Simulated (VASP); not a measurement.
TiGeSb in VASP: convergence with k mesh

Input of the first run (k mesh 2 × 2 × 1); the others differ in this setting and in those tied to it:

The input INCAR:

```
  PREC = Accurate
  ENCUT = 900
  EDIFF = 1E-7
  ISMEAR = 0
  SIGMA = 0.02
  LREAL = F
  LASPH = T
  NELM = 60
  ALGO = Normal
  ISIF = 2
  LWAVE = F
  LCHARG = F
  GGA = PE
  NBANDS = 40
```

Contents of KPOINTS:

```
Automatic mesh
0
Gamma
  2 2 1
```

The input POSCAR:

```
TiGeSb
1.0
    3.7022000000      0.0000000000      0.0000000000
    0.0000000000      3.7022000000      0.0000000000
    0.0000000000      0.0000000000      8.2137000000
Sb Ge Ti
2 2 2
Direct
    0.0000000000      0.5000000000      0.3844400000
    0.5000000000      0.0000000000      0.6155600000
    0.5000000000      0.5000000000      0.0000000000
    0.0000000000      0.0000000000      0.0000000000
    0.0000000000      0.5000000000      0.7512500000
    0.5000000000      0.0000000000      0.2487500000
```

Potentials or basis: VASP PAW PBE potentials, release 64 (Sb, Ge_h, Ti_sv).

Command:

```bash
$ cat potpaw_PBE.64/Sb/POTCAR potpaw_PBE.64/Ge_h/POTCAR potpaw_PBE.64/Ti_sv/POTCAR > POTCAR
$ mpirun -np 1 vasp_std > vasp.out
```

Hardware: 1 thread of Intel(R) Xeon(R) Platinum 8488C (Sapphire Rapids), on a shared host.

**Question.** The values tried are 2 × 2 × 1, 3 × 3 × 1, 3 × 3 × 2, 4 × 4 × 2, 5 × 5 × 3, 7 × 7 × 3, 8 × 8 × 4, 10 × 10 × 5, 12 × 12 × 6, loosest first. From which on does the energy stay within 1 meV/atom of the tightest run that finished?

**Answer.** From 10 × 10 × 5 on.

| k mesh | energy less the tightest run, at zero smearing (meV/atom) | pressure (GPa) | largest force (eV/Å) | SCF cycles | CPU time (s) | peak memory (GiB) |
| --- | --- | --- | --- | --- | --- | --- |
| 2 × 2 × 1 | 250.61 | 2.55 | 0.553 | 17 | 29 | 0.31 |
| 3 × 3 × 1 | 29.54 | 1.92 | 0.404 | 17 | 29 | 0.31 |
| 3 × 3 × 2 | -0.76 | 2.01 | 0.701 | 16 | 43 | 0.33 |
| 4 × 4 × 2 | 19.86 | 2.21 | 0.315 | 16 | 76 | 0.37 |
| 5 × 5 × 3 | -0.57 | 1.92 | 0.149 | 16 | 76 | 0.38 |
| 7 × 7 × 3 | 0.00 | 2.01 | 0.132 | 16 | 120 | 0.43 |
| 8 × 8 × 4 | 1.96 | 2.00 | 0.106 | 16 | 250 | 0.59 |
| 10 × 10 × 5 | -0.10 | 1.98 | 0.090 | 16 | 340 | 0.72 |
| 12 × 12 × 6 | 0.00 | 2.00 | 0.098 | 16 | 590 | 1.1 |

Against the tightest run, the pressure stays within 0.1 GPa from 5 × 5 × 3 on. Not settled before the last step: the largest force (to 0.005 eV/Å). Meshes of other sizes hit other points, so gaps and Fermi surfaces needn't settle smoothly. The tightest run that finished is the yardstick and may itself not be fully converged.

Spin-orbit coupling is left out, which matters for the levels of Sb.
